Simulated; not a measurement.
MnRh: strain energy, fitted

MnRh, Pm-3m, a = 3.032 Å. The structure is a COD entry; whether it is the stable form wasn't checked. The program: PBE, PAW, 420 eV, Γ-centred 14×14×14 mesh on 2 atoms, Gaussian smearing 0.10 eV; collinear spin, largest moment 3.5 μB. Series: strain along c alone, the other axes held, atoms fixed by symmetry; x is the strain in per cent. y is the free energy over the unstrained cell, V0 = 13.943 Å³/atom.

```
x (%) y (meV/atom)
 -3.0             ?
 -2.0          4.96
 -1.0          1.25
  0.0          0.00
  1.0          1.08
  2.0          4.33
  3.0          9.61
```

Question: Fit y = c2 x² + c3 x³ to the other rows, turn c2 into a modulus, and predict the missing energy.

Answer: Least squares on the rows shown. y = 1.169 x² − 0.03456 x³. In eV per unit strain² c2 is 11.69; this is C33 with relaxed ions (E = ½ C33 V0 ε²): 2 × 11.69 × 160.2 / (13.943) = 269 GPa. The unstrained cell keeps some stress along the strain, worth a slope of -0.06 meV/atom per %, which the form leaves out. At x = -3.0 the fit asked for gives 11.45 meV/atom. The run gave 11.34 meV/atom, so the fit is 0.11 meV/atom too high, a small miss on the scale of the series.

Only parallel moments were tried here. The moments are parallel here; the real alloy orders antiferromagnetically, with another cell and stiffness.

Cost: 7 of the runs behind this (PBE single point; inputs of 2 atoms) needed 34 to 37 s of wall time each (median 37 s), on one thread (processor not recorded). The program was a development build.
